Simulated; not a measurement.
## CsH: estimating a transition pressure

Theory: DFT PBE, scalar-relativistic, plane waves, PAW. All cells share a 420 eV cutoff and Γ-centred k meshes spaced at most about 0.3 Å⁻¹ (2π included). No spin polarisation.

These are static total energies at zero pressure. All cells are relaxed at this level.

```tsv
form	space group	conventional cell	V (Å³/atom)	E over A (meV/atom)
A	Fm-3m (No. 225)	a = 6.433 Å	33.28	0
B	P-6m2 (No. 187)	a = 4.359 Å, c = 3.955 Å	32.54	32
C	Pm-3m (No. 221)	a = 3.852 Å	28.57	51
```

Q: Estimate the pressure at which each denser form shown overtakes A in enthalpy, neglecting compression, and say which comes first.

A: With H = E + PV and fixed volumes, the enthalpies cross at P = ΔE/(V_A − V) for a denser form of volume V). For B: 0.032 eV / 0.74 Å³ = 0.0432 eV/Å³ = 6.9 GPa. For C: 0.051 eV / 4.71 Å³ = 0.0108 eV/Å³ = 1.7 GPa. (1 eV/Å³ = 160.2 GPa.) C comes first. Past that, no form computed is denser than C, so the others never become lowest. The more open form is usually the softer one, so ΔV shrinks under load and the true crossing tends to lie higher; dense phases that weren't computed may step in before it.

Q: How much more entropy per atom would B need to be favoured over A at 300 K and zero pressure?

A: ΔS = ΔE/T = 0.032 eV / 300 K, and with k_B = 8.617×10⁻⁵ eV/K that is 1.2 k_B per atom. Vibrational entropies of polymorphs differ by a few tenths of k_B per atom as a rule, so this is out of reach.

Origin: A, reached from a cell as deposited in COD, among other starts; B, invented; C, reached from a Materials Project cell, among other starts. With hydrogen, zero-point motion can shift such differences by 10 meV/atom or more. Some structure types and database cells were kept out of the candidates from the start, so a known form may be missing.
